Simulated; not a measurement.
Property card for BaMn$_{2}$Sb$_{2}$

These are results of DFT r2SCAN, scalar-relativistic, plane waves, PAW, not measurements.

Settings: cutoff 500 eV, Γ-centred mesh 12×12×12 on the computed 5-atom cell, Gaussian smearing of 0.10 eV; collinear spin from starting moments 0 4.74 4.74 0 0 μB.

The structure is relaxed at this level of theory with its symmetry kept. Whether it is the stable form of this composition wasn't checked.

Symmetry: I4/mmm, No. 139, tetragonal system. The conventional cell has a = 4.500 Å, b = 4.500 Å, c = 14.185 Å, α = 90.00°, β = 90.00°, γ = 90.00°. Around Ba (site symmetry 4/mmm) lie 8 Sb at 3.70 Å and 8 Mn at 4.20 Å. Around Mn (site symmetry -4m2) lie 4 Sb at 2.79 Å and 4 Mn at 3.18 Å. Sb (site symmetry 4mm) is surrounded by 4 Mn at 2.79 Å.

```
Volume per atom                                                   : 193.8 bohr³
Formation energy from the elements' standard states (uncorrected) : -0.670 eV/atom
Generalised Kohn–Sham band gap                                    : none (metal)
Density of states at the Fermi level                              : 2.41 states/eV per cell
Löwdin character within 0.5 eV of the Fermi level                 : Mn 3d 58 %, Sb 5p 21 %, unprojected 18 %
Bader charges (e)                                                 : Ba (1 in the cell) 1.34, Mn (2 in the cell) 0.69, Sb (2 in the cell) -1.36
Total moment                                                      : 9.35 μB per cell
Site moments (μB; atoms counted from 1 over the whole cell)       : Ba (atom 1) 0.05, Mn (atom 2) 4.31, Mn (atom 3) 4.31
```

The state reached may not be the lowest one. Spin-orbit coupling is left out, which matters for the bands of heavy elements. The run saw a state lower than the one given here. Only parallel moments were tried here.

Only this magnetic start was tried.

Cost: 1 run of about 10 core-minutes, on Oxide Virtual Turin-like Processor (Zen 5) (shared hosts).